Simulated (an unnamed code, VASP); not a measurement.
# Cross-check of WSO between VASP and the unnamed code, part 2 of 2

Wanted: the spread between two codes on one cell, functional and k mesh. The cell is taken from a series of runs on this material, whose earlier steps may have relaxed, scaled, displaced or heated it; both programs get it as it stands.

VASP 6.6.1 and the unnamed code.

So far: The starting structure; VASP: single point, PBE, pair 1; the unnamed code: single point, PBE, pair 1.

## (4) Side by side

Known differences besides the potentials themselves: fixed occupations in the unnamed code, narrow Gaussian smearing in VASP; the unnamed code cuts the interaction across the vacuum, VASP repeats the sheet with a dipole correction (LDIPOL); the data sets hold 26 valence electrons in the unnamed code (on its default PAW (the set named soft_2) files) and 18 in VASP; the cutoff is 420 eV in the unnamed code and 520 eV in VASP. Total energies have different zeros and are not compared.

Compared:

```
              quantity  unnamed  VASP  difference
gap on the k mesh (eV)   1.976  1.943      +0.033
```

A gap on the mesh is an upper bound, since the band edges may lie between its points; neither run holds spin-orbit coupling, which can move the band edges of a compound of W. Where the cell holds vacuum, a pressure given here is an average over it and none of the material.

## (5) VASP: single point, PBE, pair 2

A single point takes one fixed geometry, so differences don't come from the geometry; what else differs is listed under the comparison.

INCAR reads:

```
SYSTEM = WSO
PREC = Accurate
ENCUT = 520
EDIFF = 1E-06
NELM = 120
ISMEAR = 0
SIGMA = 0.01
LREAL = .FALSE.
ALGO = Normal
GGA = PE
NBANDS = 15
LASPH = .TRUE.
LORBIT = 11
LWAVE = .FALSE.
LCHARG = .FALSE.
ISIF = 2
LDIPOL = .TRUE.
IDIPOL = 3
DIPOL = 0.5 0.5 0.325
LVHAR = .TRUE.
GGA_COMPAT = .FALSE.
EFERMI = MIDGAP
NELMDL = -8
KPAR = 2
```

POSCAR reads:

```
WSO
1.0
    3.0051537500      0.0000000030      0.0000000000
   -1.5025768776      2.6025394883      0.0000000000
    0.0000000000      0.0000000000     29.4602824300
W S O
1 1 1
Direct
    0.0000000000      0.0000000000      0.3298968388
    0.3333333333      0.6666666667      0.2744031365
    0.3333333333      0.6666666667      0.3694686933
```

KPOINTS reads:

```
Automatic mesh
0
Gamma
10 10 1
0 0 0
```

Potentials, in the order of the species: W, S and O (PBE family, release 64).

The run is started by

```bash
> mpirun -np 2 vasp_std
```

Numbers of over 12 decimals in the logs are rounded to 6 here.

The log of the run:

```text
[... set-up lines as in an earlier step ...]
 entering main loop
       N       E                     dE             d eps       ncg     rms          rms(c)
DAV:   1     0.152056897783E+03    0.15206E+03   -0.60375E+03   420   0.855E+02
DAV:   2    -0.757540314802E+01   -0.15963E+03   -0.14688E+03   703   0.183E+02
DAV:   3    -0.286351649341E+02   -0.21060E+02   -0.20846E+02   595   0.869E+01
DAV:   4    -0.290612146544E+02   -0.42605E+00   -0.42226E+00   576   0.144E+01
[...]
DAV:  26    -0.259116630702E+02   -0.15631E-05   -0.13789E-07   448   0.277E-03    0.228E-03
DAV:  27    -0.259116643017E+02   -0.12315E-05   -0.50994E-08   448   0.145E-03    0.132E-03
DAV:  28    -0.259116648450E+02   -0.54325E-06   -0.14947E-08   476   0.756E-04
   1 F= -.25911665E+02 E0= -.25911665E+02  d E =0.000000E+00
```

Parts of OUTCAR (step 5):

```text
  Total       -0.1222620     -0.1222620     -0.0670551      0.0000000      0.0000000     -0.0000000
  in kB       -0.8501608     -0.8501608     -0.4662741      0.0000000      0.0000000     -0.0000000
  external PRESSURE =      -0.7221986 kB  Pullay stress =       0.0000000 kB

 POSITION                                       TOTAL-FORCE (eV/Angst)
 -----------------------------------------------------------------------------------
      0.00000      0.00000      9.71885         0.000000      0.000000     -0.121607
     -0.00000      1.73503      8.08399         0.000000     -0.000000      0.060717
     -0.00000      1.73503     10.88465        -0.000000     -0.000000      0.060890
 -----------------------------------------------------------------------------------
    total drift:                                0.000000     -0.000000      0.000223

  FREE ENERGIE OF THE ION-ELECTRON SYSTEM (eV)
  ---------------------------------------------------
  free  energy   TOTEN  =       -25.9116648450 eV

  energy  without entropy=      -25.9116648450  energy(sigma->0) =      -25.91166484

[... 1 part as in an earlier step ...]

[... 2 further parts left out ...]
[key lines of the parts left out:]
E-fermi :  -2.6509
```

## (6) the unnamed code: single point, PBE, pair 2

The same cell, functional and mesh now go to the unnamed code, which takes its cutoff from its data sets.

The cell is taken from a series of runs on this material, whose earlier steps may have relaxed, scaled, displaced or heated it; both programs get it as it stands.

input.yaml reads:

```yaml
crystal:
  lattice:
    - [3.00515375, 3.0e-09, 0.0]
    - [-1.5025768776, 2.6025394883, 0.0]
    - [0.0, 0.0, 29.46028243]
  atoms:
    - { symbol: W, position: [0.0, 0.0, 0.3298968388] }
    - { symbol: S, position: [0.3333333333, 0.6666666667, 0.2744031365] }
    - { symbol: O, position: [0.3333333333, 0.6666666667, 0.3694686933] }
  periodic: [true, true, false]
kpoints:
  mp_grid: { grid: [10, 10, 1] }
scf:
  occupations: { method: fixed }
hamiltonian:
  xc: pbe
  pseudopotentials: { kind: paw }
output:
  optics:
    e_range: [0, 10]
    de: 0.05
    sigma: 0.1
    nscf_kmesh: { grid: [18, 18, 1] }
    bands: { spectra_wanted_up_to: 10 }
```

The run is started by

```bash
> dft run input.yaml --threads 4 --pin off --max-ram 8192MiB --backend cpu --events-out ev --progress --plain --runs-dir out
```

The log of the run:

```text
[...]
Crystal: 3 atoms, lattice volume = 230.410 Å³
Basis set: ecut = 420 eV, 4359 PW (Γ)
Bands: 17, of which v1, the nominal top of the filled ones, is band 13 counted from 1 (12 counted from 0)
Symmetry: 6 space group operations
[...]
k-points: 14 of 100 (time reversal used)
[...]
Fermi energy:    -5.614699 eV
[...]
--- Band table (eV; the first three rows and the last of 14) ---
  k-point 0: bands = [... 9 lower, -9.1043, -7.8400, -7.8400, -5.6147, -3.2785, -3.2785, -2.7500, -2.7500]
  k-point 1: bands = [... 9 lower, -9.1211, -8.1642, -7.9901, -5.8080, -3.4231, -3.2770, -2.9962, -2.5381]
  k-point 2: bands = [... 9 lower, -9.7276, -8.4537, -8.2068, -6.4447, -3.6410, -3.3202, -2.9115, -1.9701]
  k-point 13: bands = [... 9 lower, -10.4813, -9.9058, -8.7536, -6.6303, -3.9334, -2.5106, -1.6500, -1.0034]
[key lines of the parts left out:]
SCF converged after 13 iterations
Free energy (F): -11855.677218 eV
```

Elapsed: 29 s, on 4 threads of Arm Neoverse V2, shared host; peak memory 0.98 GiB.

## (7) Comparison

What differs besides the data sets and the points named for the pairs above, as far as they apply: the data sets hold 26 valence electrons in the unnamed code (on its default PAW (the set named soft_2) files) and 18 in VASP. Total energies have different zeros and are not compared.

The two programs side by side:

| quantity | unnamed code | VASP | difference |
| --- | --- | --- | --- |
| gap on the k mesh (eV) | 1.681 | 1.642 | +0.040 |

A gap on the mesh is an upper bound, since the band edges may lie between its points; neither run holds spin-orbit coupling, which can move the band edges of a compound of W. Where the cell holds vacuum, a pressure given here is an average over it and none of the material.

## (8) Outcome

| Item | Value |
| --- | --- |
| difference in gap on the k mesh (single point, PBE, pair 1) | 0.033 eV |
| difference in gap on the k mesh (single point, PBE, pair 2) | 0.040 eV |

In words: The difference in gap on the k mesh is 0.040 eV (single point, PBE, pair 2), within the 0.08 eV picked in this series as the mark of a large difference. The data sets hold unlike numbers of valence electrons (26 in the unnamed code and 18 in VASP), so part of the differences may come from the potentials. How closely two codes agree says nothing of how well the functional describes the real material.

[Lines on the potential files, build, host, timing and source positions are cut from VASP's logs without a mark.]

[Logs are printed without paths, hosts, clocks, repeated set-up lines and the standing remarks that a program may print on its own settings, such as how far it seeks lower states.]

[Hosts, paths, dates, database ids (printed as entryN), source tags and the programs' standing remarks are cut or masked in the printed files.]

[VASP runs that did not converge can be left out without a line of their own.]
